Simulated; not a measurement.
GdCo2B2C: C on a Co site + Co on a C site

Level of theory: PBE, collinear spin, scalar-relativistic; plane waves to 420 eV (PAW set soft_2), k-mesh 5×5×5.

The relaxed host crystal (no gap at this level of theory):

```
CELL_PARAMETERS angstrom
-1.78126 1.78126 5.14014
1.78126 -1.78126 5.14014
1.78126 1.78126 -5.14014
ATOMIC_POSITIONS crystal
B 0.64687 0.64687 0.00000
B 0.35313 0.35313 0.00000
C 0.50000 0.50000 0.00000
Co 0.25000 0.75000 0.50000
Co 0.75000 0.25000 0.50000
Gd 0.00000 0.00000 0.00000
```

Supercell of 18 atoms, rows of the matrix [[1,1,2],[1,1,1],[-1,2,1]] times the cell vectors; C on a Co site at (0.250, 0.750, 0.500); Co on a C site at (-1.500, 0.500, -1.000) in fractions of the cell above. Atoms are relaxed at the host's cell, from a start shaken by 0.03 Å near the defect.

Q: How does the lattice relax around the defect?

A: The largest move of an atom from its ideal place is 1.2 Å, so the cell rearranged and didn't merely relax: around the ideal place of the first change lie C 1.16 Å, B 1.64 Å, B 2.13 Å, B 2.15 Å, Co 2.26 Å, Co 2.38 Å, against B 2.07 Å, B 2.07 Å, B 2.07 Å, B 2.07 Å in the perfect crystal.

| charge | moment of the cell (μB) | gap of the cell on the mesh (eV) |
| --- | --- | --- |
| 0 | 20.90 | 0.00 |

At charge 0 the unpaired electrons sit on atoms with moments (μB): 3 Gd of 6.78.

No formation energy is given, since most atoms moved, by that rearrangement or by a distortion of the host itself.

Caveats: Gd without a U keeps its half-filled shell, but its 4f levels lie too near the Fermi level; open f or d shells may hold a state above the lowest; most atoms moved far, the host may distort by itself; small supercell, so energies and levels can be off by tenths of an eV; one random start near the defect, so other minima are possible.

Wall-clock times, where recorded: PBE single point (18 atoms), 12 s; PBE cell relaxation (6 atoms), 21 s; PBE relaxation (18 atoms), 7.8 min. They ran on 8 threads of AMD EPYC 9R45 (Zen 5). Launch command: `dft run input.yaml --threads 8 --pin off --max-ram 14336MiB --backend cpu --events-out ev --progress --plain --runs-dir out`. The times give a sense of scale, and aren't a controlled comparison. The machines were shared, so the times are rough. The program was a development build.
